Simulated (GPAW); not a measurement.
# MgO (Fm-3m) in GPAW: notebook, part 2 of 2

GPAW 26.7.0. Earlier steps stand in the parts before.

### Step 3. Relaxation of cell and atoms, PBEsol

The input, run.py:

```python
from ase import Atoms
from ase.filters import FrechetCellFilter
from ase.io import write
from ase.optimize import BFGS
from gpaw import GPAW, PW, setup_paths

setup_paths.insert(0, '.')

atoms = Atoms(['Mg', 'O'],
              cell=[[0.0, 2.0970013927, 2.0970013927],
                    [2.0970013927, 0.0, 2.0970013927],
                    [2.0970013927, 2.0970013927, 0.0]],
              scaled_positions=[[0.0, 0.0, 0.0],
                                [0.5, 0.5, 0.5]],
              pbc=True)

calc = GPAW(mode=PW(800),
            xc='PBEsol',
            kpts={'size': (11, 11, 11), 'gamma': True},
            occupations={'name': 'fermi-dirac', 'width': 0.05},
            nbands=16,
            convergence={'density': 1e-05, 'forces': 0.0001},
            maxiter=150,
            txt='gpaw.txt')
atoms.calc = calc
opt = BFGS(FrechetCellFilter(atoms), trajectory='relax.traj', logfile='-')
done = opt.run(fmax=0.02, steps=60)
calc.write('gs.gpw')
write('result.traj', atoms)
print('Converged:', done)
print('Cell:', atoms.cell.cellpar().round(4))
print('Volume:', round(atoms.get_volume(), 4))
print(atoms.get_scaled_positions().round(5))
```

Potentials or basis: PAW data sets generated in the run's folder for this functional, pw.

Run with:

```
$ gpaw-setup -f PBEsol Mg O
$ OMP_NUM_THREADS=1 python run.py
```

It took 40 s on 1 thread of Arm Neoverse V1, shared host; peak memory 0.19 GiB.

It converged, with:

```
Free energy                            : -12.7861 eV
Relaxed volume                         : 9.40 Å³/atom
Relaxed cell                           : a = 2.984 Å, b = 2.984 Å, c = 2.984 Å, α = 60.00°, β = 60.00°, γ = 60.00°
Space group after relaxing (to 0.05 Å) : Fm-3m (No. 225)
Energy gained by relaxing              : 1.9 meV/atom
Ionic steps                            : 3
Pressure after relaxing                : 0.0 GPa
Band gap on the k mesh                 : 4.60 eV, direct
```

Step by step:
```tsv
step	energy change (eV)	largest force (eV/Å)	pressure (GPa)	volume (Å³)
1	0.0000	0.0000	3.13	18.44
2	-0.0013	0.0000	2.48	18.51
3	-0.0037	0.0000	0.04	18.79
```

Final structure:
```
Mg O
1.0
     0.00000    2.11012    2.11012
     2.11012    0.00000    2.11012
     2.11012    2.11012    0.00000
Mg O
1 1
Direct
  0.00000 0.00000 0.00000
  0.50000 0.50000 0.50000
```

Levels at points of the mesh, in eV from the valence-band top:
```
           k point  band 5  band 6  band 7  band 8  band 9  band 10  band 11  band 12
(0.00, 0.00, 0.00)  -17.13    0.00    0.00    0.00    4.60    15.62    15.62    15.62
```

Caveat: the real-space grid changes only in steps as the cell moves.

### Step 4. Relaxation of cell and atoms, PBEsol+D3

run.py: that of step 3 with these lines changed.

```diff
@@ -1,2 +1,3 @@
 from ase import Atoms
+from ase.calculators.mixing import SumCalculator
 from ase.filters import FrechetCellFilter
@@ -4,2 +5,3 @@
 from ase.optimize import BFGS
+from dftd3.ase import DFTD3
 from gpaw import GPAW, PW, setup_paths
@@ -24,3 +26,3 @@
             txt='gpaw.txt')
-atoms.calc = calc
+atoms.calc = SumCalculator([calc, DFTD3(method='pbesol', damping='d3zero')])
 opt = BFGS(FrechetCellFilter(atoms), trajectory='relax.traj', logfile='-')
```

Run with:

```
$ gpaw-setup -f PBEsol Mg O
$ OMP_NUM_THREADS=1 python run.py
```

Run time: 18 s. Hardware: 1 thread of Arm Neoverse V1, shared host; peak memory 0.15 GiB.

It converged, with:

```yaml
Free_energy: -13.1159 eV
Pressure_after_relaxing: -0.2 GPa
Band_gap_on_the_k_mesh: 4.78 eV, direct
Dispersion_energy_per_atom: -0.167 eV
```

Final structure:
```yaml
crystal:
  lattice:
    - [0.00000, 2.09700, 2.09700]
    - [2.09700, 0.00000, 2.09700]
    - [2.09700, 2.09700, 0.00000]
  atoms:
    - { symbol: Mg, position: [0.00000, 0.00000, 0.00000] }
    - { symbol: O, position: [0.50000, 0.50000, 0.50000] }
```

Levels at points of the mesh, in eV from the valence-band top:
```
           k point  band 5  band 6  band 7  band 8  band 9  band 10  band 11  band 12
(0.00, 0.00, 0.00)  -17.23    0.00    0.00    0.00    4.78    15.72    15.72    15.72
```

Caveat: the relaxation stopped at its first step, so nothing moved; the real-space grid changes only in steps as the cell moves.

### Step 5. Relaxation of cell and atoms, PBEsol+D3(BJ)

run.py: that of step 4 with these lines changed.

```diff
@@ -26,3 +26,3 @@
             txt='gpaw.txt')
-atoms.calc = SumCalculator([calc, DFTD3(method='pbesol', damping='d3zero')])
+atoms.calc = SumCalculator([calc, DFTD3(method='pbesol', damping='d3bj')])
 opt = BFGS(FrechetCellFilter(atoms), trajectory='relax.traj', logfile='-')
```

Run with:

```
$ gpaw-setup -f PBEsol Mg O
$ OMP_NUM_THREADS=1 python run.py
```

Wall time 38 s (1 thread of Arm Neoverse V1, shared host); peak memory 0.2 GiB.

It converged, with:

| Property | Result |
| --- | --- |
| Free energy | -13.2880 eV |
| Relaxed volume | 9.15 Å³/atom |
| Relaxed cell | a = 2.958 Å, b = 2.958 Å, c = 2.958 Å, α = 60.00°, β = 60.00°, γ = 60.00° |
| Space group after relaxing (to 0.05 Å) | Fm-3m (No. 225) |
| Energy gained by relaxing | 0.3 meV/atom |
| Ionic steps | 3 |
| Pressure after relaxing | 0.0 GPa |
| Band gap on the k mesh | 4.86 eV, direct |
| Dispersion energy per atom | -0.255 eV |

Step by step:
| step | energy change (eV) | largest force (eV/Å) | pressure (GPa) | volume (Å³) |
| --- | --- | --- | --- | --- |
| 1 | 0.0000 | 0.0000 | -1.35 | 18.44 |
| 2 | -0.0002 | 0.0000 | -1.08 | 18.41 |
| 3 | -0.0005 | 0.0000 | 0.00 | 18.29 |

Final structure:
```xyz
2
Lattice="0.0000 2.0913 2.0913 2.0913 0.0000 2.0913 2.0913 2.0913 0.0000" Properties=species:S:1:pos:R:3 pbc="T T T"
Mg    0.0000    0.0000    0.0000
O     2.0913    2.0913    2.0913
```

Levels at points of the mesh, in eV from the valence-band top:
| k point | band 4 | band 5 | band 6 | band 7 | band 8 | band 9 | band 10 | band 11 | band 12 |
| --- | --- | --- | --- | --- | --- | --- | --- | --- | --- |
| (0.00, 0.00, 0.00) | -38.86 | -17.27 | 0.00 | 0.00 | 0.00 | 4.86 | 15.77 | 15.77 | 15.77 |

Caveat: the real-space grid changes only in steps as the cell moves.

### Step 6. Relaxation of cell and atoms, PBEsol+D3(BJ)+ATM

run.py: that of step 5 with these lines changed.

```diff
@@ -26,3 +26,3 @@
             txt='gpaw.txt')
-atoms.calc = SumCalculator([calc, DFTD3(method='pbesol', damping='d3bj')])
+atoms.calc = SumCalculator([calc, DFTD3(damping='d3bj', params_tweaks=dict(method='pbesol', atm=True))])
 opt = BFGS(FrechetCellFilter(atoms), trajectory='relax.traj', logfile='-')
```

Potentials or basis: PAW data sets generated in the run's folder for this functional, pw.

Run with:

```
$ gpaw-setup -f PBEsol Mg O
$ OMP_NUM_THREADS=1 python run.py
```

Wall time 41 s (1 thread of Arm Neoverse V1, shared host); peak memory 0.2 GiB.

Results (log left out):

| Item | Value |
| --- | --- |
| Free energy | -13.2364 eV |
| Relaxed volume | 9.20 Å³/atom |
| Relaxed cell | a = 2.963 Å, b = 2.963 Å, c = 2.963 Å, α = 60.00°, β = 60.00°, γ = 60.00° |
| Space group after relaxing (to 0.05 Å) | Fm-3m (No. 225) |
| Energy gained by relaxing | 0.0 meV/atom |
| Ionic steps | 3 |
| Pressure after relaxing | 0.0 GPa |
| Band gap on the k mesh | 4.81 eV, direct |
| Dispersion energy per atom | -0.228 eV |

Final structure:
```xyz
2
Lattice="0.0000 2.0951 2.0951 2.0951 0.0000 2.0951 2.0951 2.0951 0.0000" Properties=species:S:1:pos:R:3 pbc="T T T"
Mg    0.0000    0.0000    0.0000
O     2.0951    2.0951    2.0951
```

Levels at points of the mesh, in eV from the valence-band top:
| k point | band 4 | band 5 | band 6 | band 7 | band 8 | band 9 | band 10 | band 11 | band 12 |
| --- | --- | --- | --- | --- | --- | --- | --- | --- | --- |
| (0.00, 0.00, 0.00) | -38.88 | -17.24 | 0.00 | 0.00 | 0.00 | 4.81 | 15.74 | 15.74 | 15.74 |

Caveat: the real-space grid changes only in steps as the cell moves.

### Step 7. The reference run

An earlier run on the cell as given: functional PBEsol; potentials or basis PAW data sets generated in the run's folder for this functional; cutoff 800 eV; basis pw; k mesh 11 × 11 × 11; occupations fermi-dirac, width 0.05 eV; no spin polarisation.

* Pressure: 3.1 GPa
* Band gap on the k mesh: 4.78 eV, direct

### Step 8. Overview

| task | level | potentials or basis | cell | k mesh | cutoff (eV) | maxiter | convergence | optimizer | fmax | max steps | gap on the mesh (eV) | pressure (GPa) | relaxed volume (Å³/atom) |
| --- | --- | --- | --- | --- | --- | --- | --- | --- | --- | --- | --- | --- | --- |
| single point | PBE | GPAW PAW data sets (gpaw-data 1.2.1), pw | as given | 9 × 9 × 9 | 600 | 120 | default | - | - | - | 4.89 | 1.9 | - |
| relaxation of cell and atoms | PBEsol | PAW data sets generated in the run's folder for this functional, pw | relaxed | 11 × 11 × 11 | 800 | 150 | density=1e-05 forces=0.0001 | BFGS | 0.02 eV/Å | 60 | 4.60 | 0.0 | 9.40 |
| relaxation of cell and atoms | PBEsol+D3 | PAW data sets generated in the run's folder for this functional, pw | relaxed | 11 × 11 × 11 | 800 | 150 | density=1e-05 forces=0.0001 | BFGS | 0.02 eV/Å | 60 | 4.78 | -0.2 | - |
| relaxation of cell and atoms | PBEsol+D3(BJ) | PAW data sets generated in the run's folder for this functional, pw | relaxed | 11 × 11 × 11 | 800 | 150 | density=1e-05 forces=0.0001 | BFGS | 0.02 eV/Å | 60 | 4.86 | 0.0 | 9.15 |
| relaxation of cell and atoms | PBEsol+D3(BJ)+ATM | PAW data sets generated in the run's folder for this functional, pw | relaxed | 11 × 11 × 11 | 800 | 150 | density=1e-05 forces=0.0001 | BFGS | 0.02 eV/Å | 60 | 4.81 | 0.0 | 9.20 |
| single point | PBEsol | PAW data sets generated in the run's folder for this functional, pw | as given | 11 × 11 × 11 | 800 | 150 | - | - | - | - | 4.78 | 3.1 | - |

Alike in all rows: no spin polarisation; smearing fermi-dirac 0.05 eV.

Caveats: the real-space grid changes only in steps as the cell moves (some runs); the cutoff is short for stress and forces, so pressures can be off by a GPa or more (some runs); the relaxation stopped at its first step, so nothing moved (some runs).

Absolute energies hang on the potentials; compare differences alone.

### Step 9. Comparison with measurements

Step 2. Against the measured gap of MgO, 7.83 eV (quoted in “Electronic structure of alkaline earth and post-transition metal oxides”, 2009, arxiv:0908.1581), the calculated 4.89 eV is off by -2.94 eV. The value is that of PBE, without temperature or zero-point motion. Semilocal functionals fall short of measured gaps as a rule. The cell is a database's relaxed one, not the measured one, which moves gaps too.
